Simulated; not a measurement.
HgS:

```xyz
2
Lattice="0.0000 2.9259 2.9259 2.9259 0.0000 2.9259 2.9259 2.9259 0.0000" Properties=species:S:1:pos:R:3 pbc="T T T"
Hg    0.0000    0.0000    0.0000
S     4.3888    4.3888    4.3888
```

Measurements of this composition are mostly on another form, of space group No. 152.

| Quantity | Value |
| --- | --- |
| Program | unnamed code |
| Task | relaxation of cell and atoms |
| Functional | PBE |
| Dispersion | D4 |
| Potentials or basis | all-electron LAPW, scalar-relativistic |
| Basis error allowed | 0.001 eV/atom |
| k mesh | 8 × 8 × 8 |
| Occupations | fermi-dirac, width 0.05 eV |
| Spin | no spin polarisation |

At the start: volume 25.05 Å³/atom.

Q: Where does the relaxation end?

A: Over 3 steps the energy falls by 5.0 meV/atom and the volume is 25.88 Å³/atom (+3.3 %); space group F-43m (No. 216, to 0.05 Å).

The path:
| step | energy change (eV) | largest force (eV/Å) | volume (Å³) |
| --- | --- | --- | --- |
| 1 | 0.0000 | 0.0000 | 50.09 |
| 2 | -0.0100 | 0.0000 | 51.77 |
| 3 | -0.0100 | 0.0000 | 51.77 |

Final structure:
```
Hg S
1.0
     0.00000    2.95803    2.95803
     2.95803    0.00000    2.95803
     2.95803    2.95803    0.00000
Hg S
1 1
Cartesian
  0.0000 0.0000 0.0000
  4.4370 4.4370 4.4370
```

Cost: the PBE+D4 cell relaxation behind this (2 atoms in its input) took 36 s of wall time on one thread of Arm Neoverse V1, with a peak memory of 0.31 GiB. The command was `dft run input.yaml --threads 1 --pin off --max-ram 3072MiB --backend cpu --events-out ev --progress --plain --runs-dir out`. The host was shared with other jobs. The program was a development build.
